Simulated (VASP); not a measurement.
A run of VASP 6.6.1:

File INCAR:

```
SYSTEM = LaP
ALGO     = Fast           ! electronic algorithm
EDIFF    = 1E-6           ! SCF threshold, eV
ENCUT    = 520            ! plane-wave cutoff, eV
GGA      = PE             ! functional
ISIF     = 2              ! what is computed and relaxed
ISMEAR   = 0              ! smearing method
LASPH    = .True.         ! aspherical terms in the spheres
LCHARG   = .True.         ! write CHGCAR
LELF     = .True.         ! ELF
LREAL    = .False.        ! projectors in reciprocal space
LVHAR    = .True.       
LWAVE    = .False.        ! write WAVECAR
NBANDS   = 15             ! bands
NELM     = 60             ! most SCF steps
PREC     = Accurate       ! precision mode
SIGMA    = 0.1            ! smearing width, eV
```

File KPOINTS:

```
k-points
0
Gamma
  12 12 12
  0 0 0
```

Contents of POSCAR:

```
LaP
1.0
    0.0000000000      3.0266449196      3.0266449196
    3.0266449196      0.0000000000      3.0266449196
    3.0266449196      3.0266449196      0.0000000000
La P
1 1
Direct
    0.0000000000      0.0000000000      0.0000000000
    0.5000000000      0.5000000000      0.5000000000
```

Potentials or basis: VASP PAW PBE potentials, release 64 (La, P).

Launch:

```sh
$ cat potpaw_PBE.64/La/POTCAR potpaw_PBE.64/P/POTCAR > POTCAR
$ mpirun -np 1 vasp_std > vasp.out
```

Hardware: 1 thread of Intel(R) Xeon(R) 6975P-C (Granite Rapids), with other jobs on the host.

Task: How long does it take, and how much memory?

Result: Wall time 50 s on 1 thread of Intel(R) Xeon(R) 6975P-C (Granite Rapids), on a shared host, peak memory 0.23 GiB. Counts: scf iterations 28, k points 72.
